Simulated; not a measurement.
# GeSe (P1): convergence with cutoff

Aim: find how far cutoff must go before the results for GeSe settle, at PBEsol. This setting moves, with any that are tied to it; all else stays.

All numbers are computed with an electronic-structure code; they aren't measurements. Logs are shortened: lines on timing, memory, paths and dates and some standing lists are left out, and cuts for length are marked.

### Step 1. The cell of the first run

The typed cell holds 2 atoms: a = 3.972 Å, b = 3.972 Å, c = 3.972 Å, α = 60.00°, β = 60.00°, γ = 60.00°.

The cell comes from a database or a generator and needn't be the stable form of this composition.

The cell isn't the ideal one: atoms moved at random, drawn with an rms of 0.1 Å.

### Step 2. With cutoff 80 eV

Contents of input.yaml:

```yaml
crystal:
  lattice:
    - [0.0, 2.8084536552, 2.8084536552]
    - [2.8084536552, 0.0, 2.8084536552]
    - [2.8084536552, 2.8084536552, 0.0]
  atoms:
    - { symbol: Se, position: [0.486463, 0.533799, 0.499591] }
    - { symbol: Ge, position: [0.010736, 0.011278, -0.005956] }
kpoints:
  mp_grid: { grid: [5, 5, 5] }
scf:
  occupations: { method: fermi_dirac, width: 0.05 }
hamiltonian:
  xc: pbesol
  pseudopotentials: { kind: all_electron, lapw: { basis_error: 0.001 } }
output:
  forces: true
  stress: true
  eigenvalues: true
basis:
  ecutwfc: 80
```

Potentials or basis: all-electron LAPW, scalar-relativistic.

The run is started by

```console
dft run input.yaml --threads 1 --pin off --max-ram 3072MiB --backend cpu --events-out ev --progress --plain --runs-dir out
```

Run time: 12 s. Hardware: 1 thread of Intel Xeon Platinum 8375C at 2.90GHz (Ice Lake), shared host; peak memory 0.32 GiB.

Results:

```yaml
Free_energy: -123155.8820 eV
Pressure: -0.1 GPa
Largest_force: 0.134 eV/Å
Band_gap_on_the_k_mesh: 1.02 eV, indirect (least direct gap 1.03 eV)
```

### Step 3. With cutoff 110 eV

input.yaml: that of step 2 with these lines changed.

```diff
@@ -20,2 +20,2 @@
 basis:
-  ecutwfc: 80
+  ecutwfc: 110
```

Potentials or basis: all-electron LAPW, scalar-relativistic.

The run is started by

```console
dft run input.yaml --threads 1 --pin off --max-ram 3072MiB --backend cpu --events-out ev --progress --plain --runs-dir out
```

It took 9.7 s on 1 thread of Intel Xeon Platinum 8375C at 2.90GHz (Ice Lake), shared host; peak memory 0.32 GiB.

What came out:

| Item | Value |
| --- | --- |
| Free energy | -123156.0757 eV |
| Pressure | -1.3 GPa |
| Largest force | 0.133 eV/Å |
| Band gap on the k mesh | 1.02 eV, indirect (least direct gap 1.03 eV) |

### Step 4. With cutoff 140 eV

input.yaml: that of step 3 with these lines changed.

```diff
@@ -20,2 +20,2 @@
 basis:
-  ecutwfc: 110
+  ecutwfc: 140
```

The run is started by

```console
dft run input.yaml --threads 1 --pin off --max-ram 3072MiB --backend cpu --events-out ev --progress --plain --runs-dir out
```

Run time: 11 s. Hardware: 1 thread of Intel Xeon Platinum 8375C at 2.90GHz (Ice Lake), shared host; peak memory 0.33 GiB.

Results:

```yaml
Free_energy: -123156.1247 eV
Pressure: -1.7 GPa
Largest_force: 0.131 eV/Å
Band_gap_on_the_k_mesh: 1.02 eV, indirect (least direct gap 1.03 eV)
```

### Step 5. With cutoff 180 eV

input.yaml: that of step 4 with these lines changed.

```diff
@@ -20,2 +20,2 @@
 basis:
-  ecutwfc: 140
+  ecutwfc: 180
```

The run is started by

```console
dft run input.yaml --threads 1 --pin off --max-ram 3072MiB --backend cpu --events-out ev --progress --plain --runs-dir out
```

It took 13 s on 1 thread of Intel Xeon Platinum 8375C at 2.90GHz (Ice Lake), shared host; peak memory 0.34 GiB.

What came out:

- Free energy: -123156.1391 eV
- Pressure: -1.8 GPa
- Largest force: 0.131 eV/Å
- Band gap on the k mesh: 1.02 eV, indirect (least direct gap 1.03 eV)

### Step 6. With cutoff 230 eV

input.yaml: that of step 5 with these lines changed.

```diff
@@ -20,2 +20,2 @@
 basis:
-  ecutwfc: 180
+  ecutwfc: 230
```

Potentials or basis: all-electron LAPW, scalar-relativistic.

The run is started by

```console
dft run input.yaml --threads 1 --pin off --max-ram 3072MiB --backend cpu --events-out ev --progress --plain --runs-dir out
```

It took 22 s on 1 thread of Intel Xeon Platinum 8375C at 2.90GHz (Ice Lake), shared host; peak memory 0.36 GiB.

What came out:

* Free energy: -123156.1422 eV
* Pressure: -1.8 GPa
* Largest force: 0.131 eV/Å
* Band gap on the k mesh: 1.02 eV, indirect (least direct gap 1.03 eV)

### Step 7. With cutoff 290 eV

input.yaml: that of step 6 with these lines changed.

```diff
@@ -20,2 +20,2 @@
 basis:
-  ecutwfc: 230
+  ecutwfc: 290
```

The run is started by

```console
dft run input.yaml --threads 1 --pin off --max-ram 3072MiB --backend cpu --events-out ev --progress --plain --runs-dir out
```

Wall time 25 s (1 thread of Intel Xeon Platinum 8375C at 2.90GHz (Ice Lake), shared host); peak memory 0.41 GiB.

Results:

```yaml
Free_energy: -123156.1426 eV
Pressure: -1.8 GPa
Largest_force: 0.131 eV/Å
Band_gap_on_the_k_mesh: 1.02 eV, indirect (least direct gap 1.03 eV)
```

### Step 8. With cutoff 360 eV

input.yaml: that of step 7 with these lines changed.

```diff
@@ -20,2 +20,2 @@
 basis:
-  ecutwfc: 290
+  ecutwfc: 360
```

The run is started by

```console
dft run input.yaml --threads 1 --pin off --max-ram 3072MiB --backend cpu --events-out ev --progress --plain --runs-dir out
```

Run time: 34 s. Hardware: 1 thread of Intel Xeon Platinum 8375C at 2.90GHz (Ice Lake), shared host; peak memory 0.49 GiB.

Results:

| Item | Value |
| --- | --- |
| Free energy | -123156.1427 eV |
| Pressure | -1.8 GPa |
| Largest force | 0.131 eV/Å |
| Band gap on the k mesh | 1.02 eV, indirect (least direct gap 1.03 eV) |

### Step 9. With cutoff 450 eV

input.yaml: that of step 8 with these lines changed.

```diff
@@ -20,2 +20,2 @@
 basis:
-  ecutwfc: 360
+  ecutwfc: 450
```

Potentials or basis: all-electron LAPW, scalar-relativistic.

The run is started by

```console
dft run input.yaml --threads 1 --pin off --max-ram 3072MiB --backend cpu --events-out ev --progress --plain --runs-dir out
```

It took 46 s on 1 thread of Intel Xeon Platinum 8375C at 2.90GHz (Ice Lake), shared host; peak memory 0.58 GiB.

It converged, with:

| Quantity | Value |
| --- | --- |
| Free energy | -123156.1427 eV |
| Pressure | -1.8 GPa |
| Largest force | 0.131 eV/Å |
| Band gap on the k mesh | 1.02 eV, indirect (least direct gap 1.03 eV) |

### Step 10. With cutoff 560 eV

input.yaml: that of step 9 with these lines changed.

```diff
@@ -20,2 +20,2 @@
 basis:
-  ecutwfc: 450
+  ecutwfc: 560
```

Potentials or basis: all-electron LAPW, scalar-relativistic.

The run is started by

```console
dft run input.yaml --threads 1 --pin off --max-ram 3072MiB --backend cpu --events-out ev --progress --plain --runs-dir out
```

Standard output:

```text
Warning: RAYON_NUM_THREADS=1 ignored (pool sized by the plan → 1); use --threads N
LAPW: plane waves up to 12.124 Å⁻¹, error target 1.0e-3 eV per atom; small_component_spin mean_spin; the cutoff is typed (target and bands ask for 229.9 eV, largest radius times wave number 16.8, largest estimated error of a free atom 5.0e-8 eV); Ge in spheres of 1.387 Å, 22 of its electrons in bands, Dirac shells []; Se in spheres of 1.343 Å, 24 of its electrons in bands, Dirac shells [] (how accurate: hamiltonian.pseudopotentials.lapw.basis_error, Limitations)
Engine: dft, x86_64-unknown-linux-gnu
Pseudopotentials: kind: all_electron
Pseudopotential: Se, LAPW, valence charge 24, lapw/all_electron/scalar/gaussian/Se, Koelling and Harmon's equation, gaussian nucleus
Pseudopotential: Ge, LAPW, valence charge 22, lapw/all_electron/scalar/gaussian/Ge, Koelling and Harmon's equation, gaussian nucleus
Functional definition: PBEsol
  exchange = pbesol_x
  correlation = pbesol_c
Crystal: 2 atoms, lattice volume = 44.303 Å³
Basis set: ecut = 559.9999999999999 eV, 1363 PW (Γ), exchange–correlation at level 2
Bands: 28, of which v1, the nominal top of the filled ones, is band 23 counted from 1 (22 counted from 0)
Symmetry: 1 space group operations
Space group: P1 (ITA 1), of the structure as read, at distance tolerance 3.5e-5 Å
k-points: 63 of 125 (time reversal used)
Non-local potential: Se, projectors of the file, none
Non-local potential: Ge, projectors of the file, none
Initial density: superposition of atomic densities (chi_scale 0.1, normalization cell, long waves kept (reshape's long-wave potential 0.00 eV rms))
Initial wavefunctions: plane waves of lowest kinetic energy (no species holds an atomic orbital)
Functional: x = pbesol(κ = 0.804, μ = 0.12345679012345678), c = pbesol(β = 0.046)
iter 1 solved again at ethr=5.70e-4 eV; its pass at ethr=1.00e-1 eV (dr2=2.62e-1 eV) is discarded
SCF iter   1: F=—  HF=-123156.223629 eV  |F-HF|=—  |Δ(HF+E_count)|=         —  Δρ=1.80e-2  dr2=2.62e-1  ethr=5.70e-4  ⟨swp⟩=2.4  Hψ=11215  notcnv=0
preconditioner: auto → none  [insulator: Δε(μ)=1.162 eV  Ē_g=20.334 eV  σ=0.050 eV  W_gap=1.00  n_scr=14 (ndim 8)  ℏωp=24.9 eV  f_vac=0.032  D(μ)=0.00/eV (n_scr^D=0)  ε∞_Penn≈2.5]
iter 2 solved again at ethr=2.56e-5 eV; its pass at ethr=5.70e-4 eV (dr2=1.18e-2 eV) is discarded
SCF iter   2: F=—  HF=-123156.152360 eV  |F-HF|=—  |Δ(HF+E_count)|=   7.13e-2  Δρ=5.66e-3  dr2=1.18e-2  ethr=2.56e-5  ⟨swp⟩=2.0  Hψ=9137  notcnv=0
SCF iter   3: F=—  HF=-123156.142696 eV  |F-HF|=—  |Δ(HF+E_count)|=   9.66e-3  Δρ=3.28e-3  dr2=4.60e-3  ethr=2.56e-5  ⟨swp⟩=2.0  Hψ=5351  notcnv=0
SCF iter   4: F=—  HF=-123156.142746 eV  |F-HF|=—  |Δ(HF+E_count)|=   5.01e-5  Δρ=9.30e-4  dr2=3.31e-4  ethr=1.00e-5  ⟨swp⟩=2.0  Hψ=5229  notcnv=0
SCF iter   5: F=—  HF=-123156.142696 eV  |F-HF|=—  |Δ(HF+E_count)|=   5.07e-5  Δρ=1.23e-4  dr2=5.49e-6  ethr=7.20e-7  ⟨swp⟩=2.0  Hψ=5229  notcnv=0
SCF iter   6: F=—  HF=-123156.142697 eV  |F-HF|=—  |Δ(HF+E_count)|=   7.61e-7  Δρ=2.36e-5  dr2=2.59e-7  ethr=1.19e-8  ⟨swp⟩=2.0  Hψ=5229  notcnv=0
SCF iter   7: F=-123156.142696 eV  HF=-123156.142696 eV  |F-HF|=5.36e-9  |Δ(HF+E_count)|=   8.87e-8  Δρ=4.43e-6  dr2=6.00e-9  ethr=5.62e-10  ⟨swp⟩=2.2  Hψ=5244  notcnv=0
SCF 1 converged in 7 iterations: F = -123156.142696 eV  dr2 = 6.00e-9
SCF converged after 7 iterations
Free energy (F): -123156.142696 eV
Harris-Foulkes:  -123156.142696 eV  (|F-HF|=5.36e-9)
Internal energy: -123156.142689 eV  (E = F + TS)
E sigma→0 (E₀):  -123156.142693 eV
Entropy (-TS):   -0.000008 eV (-0.004 meV/atom)
Fermi energy:    10.737321 eV
--- Per-component energies (eV) ---
  E_band       = -2604.972155
  E_kinetic    = 125905.228942
  E_xc         = -4476.777879
  E_electrostatic = -244584.593752  (all electrons and nuclei)
  E_smearing   = -0.000008  (= −TS)
  E_closure    = 0.000000  (closes the sum)
  E_atoms      = -123146.885920  (free atoms, spherical and without spin; not in F)
  Σ components = -123156.142696   (vs F -123156.142696, Δ=0.00e0)
  Basis errors (estimates in eV, not in F): energy 3.5e-5 per atom: plane waves 2.7e-7 (1.9e-7 summed), levels above the bands 4.5e-53, relativity 1.8e-9, radial functions 3.5e-5, core shells 1.4e-10; eigenvalues (radial functions only) 2.0e-6; not estimated: angular momenta, meshes, grids; target (lapw.basis_error) 1.0e-3; muffin-tin radii Ge 1.387 Å, Se 1.343 Å
--- Forces (eV/Å), atoms counted from 1 ---
  atom   1  Se     0.10779913    -0.07333768    -0.00697124
  atom   2  Ge    -0.10779913     0.07333775     0.00697125
  max |Σ_I F_I| component: 7.30e-8 eV/Å
--- Stress (GPa, compression-positive) ---
       -1.754057      -0.134927      -0.012656
       -0.134927      -1.821630       0.008464
       -0.012656       0.008464      -1.874902
  P = ⅓ Tr σ = -1.8169 GPa (-18.169 kbar)
--- Band table (eV; the first three rows and the last of 63) ---
  k-point 0: bands = ["-197.4381", "-153.2753", "-137.1039", "-137.1020", "-137.1018", "-100.5870", "-100.5862", "-100.5847", "-37.5354", "-37.5345", "-37.5333", "-37.5327", "-37.5317", "-14.5329", "-14.5317", "-14.5301", "-14.5291", "-14.5286", "-4.3643", "5.0881", "8.2354", "8.2730", "8.2778", "14.5516", "14.5643", "14.6644", "16.5073", "16.5982"]
  k-point 1: bands = ["-197.4381", "-153.2753", "-137.1039", "-137.1020", "-137.1018", "-100.5870", "-100.5862", "-100.5847", "-37.5354", "-37.5345", "-37.5333", "-37.5327", "-37.5316", "-14.5336", "-14.5327", "-14.5294", "-14.5277", "-14.5275", "-3.9783", "3.5087", "8.2792", "8.2947", "9.1846", "13.0169", "13.0700", "13.1617", "16.6848", "17.5305"]
  k-point 2: bands = ["-197.4381", "-153.2753", "-137.1039", "-137.1020", "-137.1018", "-100.5870", "-100.5862", "-100.5847", "-37.5354", "-37.5344", "-37.5332", "-37.5327", "-37.5315", "-14.5353", "-14.5345", "-14.5287", "-14.5251", "-14.5248", "-3.0990", "1.4235", "8.4153", "8.4349", "10.1292", "11.2930", "11.4783", "11.5087", "18.7195", "20.2968"]
  k-point 62: bands = ["-197.4381", "-153.2753", "-137.1039", "-137.1020", "-137.1018", "-100.5870", "-100.5862", "-100.5847", "-37.5354", "-37.5345", "-37.5331", "-37.5325", "-37.5315", "-14.5366", "-14.5344", "-14.5276", "-14.5256", "-14.5239", "-2.7387", "1.4614", "6.0729", "7.8184", "8.8367", "12.2882", "12.3711", "14.8219", "18.3391", "19.3672"]
```

Run time: 87 s. Hardware: 1 thread of Intel Xeon Platinum 8375C at 2.90GHz (Ice Lake), shared host; peak memory 0.74 GiB.

Results:

```yaml
Free_energy: -123156.1427 eV
Pressure: -1.8 GPa
Largest_force: 0.131 eV/Å
Band_gap_on_the_k_mesh: 1.02 eV, indirect (least direct gap 1.03 eV)
```

### Step 11. Result

| cutoff | energy less the tightest run, at zero smearing (meV/atom) | pressure (GPa) | largest force (eV/Å) | SCF cycles | CPU time (s) | peak memory (GiB) |
| --- | --- | --- | --- | --- | --- | --- |
| 80 eV | 130.33 | -0.06 | 0.134 | 7 | 12 | 0.32 |
| 110 eV | 33.52 | -1.33 | 0.133 | 7 | 9.7 | 0.32 |
| 140 eV | 8.98 | -1.68 | 0.131 | 7 | 11 | 0.33 |
| 180 eV | 1.80 | -1.79 | 0.131 | 7 | 13 | 0.34 |
| 230 eV | 0.26 | -1.81 | 0.131 | 7 | 22 | 0.36 |
| 290 eV | 0.03 | -1.82 | 0.131 | 7 | 25 | 0.41 |
| 360 eV | 0.01 | -1.82 | 0.131 | 7 | 34 | 0.49 |
| 450 eV | 0.00 | -1.82 | 0.131 | 7 | 46 | 0.58 |
| 560 eV | 0.00 | -1.82 | 0.131 | 7 | 87 | 0.74 |

Against the tightest run, the energy stays within 1 meV/atom from 230 eV on; the pressure stays within 0.1 GPa from 180 eV on; the largest force stays within 0.005 eV/Å from 80 eV on. The tightest run that finished is the yardstick and may itself not be fully converged.

Caveats: an odd mesh through Γ misses points on the zone boundary, where band edges often lie.
